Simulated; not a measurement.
Crystal: EuGe3Ir.

```
Ir Eu Ge
1.0
    -2.23615    2.23615    5.06737
     2.23615   -2.23615    5.06737
     2.23615    2.23615   -5.06737
Ir Eu Ge
1 1 3
Direct
  0.34772 0.34772 0.00000
  0.00035 0.00035 0.00000
  0.58438 0.58438 0.00000
  0.74508 0.24508 0.50000
  0.24508 0.74508 0.50000
```

The cell is a database's computed one.

Base run:

| Quantity | Value |
| --- | --- |
| Program | unnamed code |
| Functional | PBE |
| Potentials or basis | built-in PAW |
| Cutoff | 420 eV (not typed: the program's choice for these potentials) |
| k mesh | 6 × 6 × 6 |
| Occupations | fermi-dirac, width 0.05 eV |
| Spin | non-collinear spin, ferromagnetic start, spin-orbit coupling |
| Starting moments | [[0.346, 0.346, 0.346], [4.041, 4.041, 4.041], [0.0, 0.0, 0.0], [0.0, 0.0, 0.0], [0.0, 0.0, 0.0]] μB |

Its results: band gap on the k mesh none (metal or under the smearing width); pressure -0.5 GPa; net moment 6.70 μB per cell; largest force 0.176 eV/Å.

The run is repeated on the same cell with these changes: functional from PBE to PBEsol; moments at the start from [0.35, 0.35, 0.35, 4.04, 4.04, 4.04, 0.0 to [0.42, 0.42, 0.0, 4.95, 4.95, 0.0, 0.0, . What comes out?

Band gap on the k mesh none (metal or under the smearing width); pressure -4.9 GPa; net moment 6.69 μB per cell; largest force 0.167 eV/Å.

Caveats: without U or exact exchange the f levels are misplaced, which can close gaps and shift moments and volumes; the thresholds are loose for stress; the PAW data sets come from PBE, with cores solved anew for the run's functional, which leaves a small shift of forces and pressure (some runs).

Wall-clock times with 5 atoms in the input: PBEsol band structure with spin-orbit coupling, 4.2 min on 2 threads of Intel Xeon Platinum 8488C (Sapphire Rapids); PBE band structure with spin-orbit coupling, 21 min on 2 threads of Intel Xeon Platinum 8375C (Ice Lake). Launch command: `dft run input.yaml --threads 2 --pin off --max-ram 5632MiB --backend cpu --events-out ev --progress --plain --runs-dir out`. Each time covers all that its run computed. The hosts were shared, so the times are rough. The program was a development build.
